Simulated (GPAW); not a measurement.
**TiZn3: single point with PBEsol**

Crystal: TiZn3.

```
CELL_PARAMETERS angstrom
4.18050 0.00000 0.00000
0.00000 4.18050 0.00000
0.00000 0.00000 4.18050
ATOMIC_POSITIONS crystal
Zn 0.50000 0.00000 0.50000
Zn 0.50000 0.50000 0.00000
Zn 0.00000 0.50000 0.50000
Ti 0.00000 0.00000 0.00000
```

The cell comes from a database or a generator and needn't be the stable form of this composition.

The cell isn't the ideal one: volume scaled by 1.25.

```
Program             : GPAW 26.7.0
Task                : single point
Functional          : PBEsol
Potentials or basis : PAW data sets generated in the run's folder for this functional
Cutoff              : 600 eV
Basis               : pw
k mesh              : 7 × 7 × 7
Occupations         : methfessel-paxton, width 0.1 eV
Spin                : no spin polarisation
```

| Quantity | Value |
| --- | --- |
| Pressure | -16.1 GPa |
| Band gap on the k mesh | none (metal or under the smearing width) |

Levels at points of the mesh, in eV from the Fermi level:
| k point | band 20 | band 21 | band 22 | band 23 | band 24 | band 25 | band 26 | band 27 | band 28 | band 29 |
| --- | --- | --- | --- | --- | --- | --- | --- | --- | --- | --- |
| (0.00, 0.00, 0.00) | -6.23 | -0.85 | -0.85 | 0.26 | 0.26 | 0.26 | 1.11 | 1.11 | 1.11 | 3.90 |

Run time: 42 s on 1 thread of Arm Neoverse V1, on a shared host, peak memory 0.19 GiB.

Caveat: this smearing can pin the Fermi level at a band edge; so large a pressure means that the cell lies far from this level's equilibrium, or that cutoff or potentials fall short.
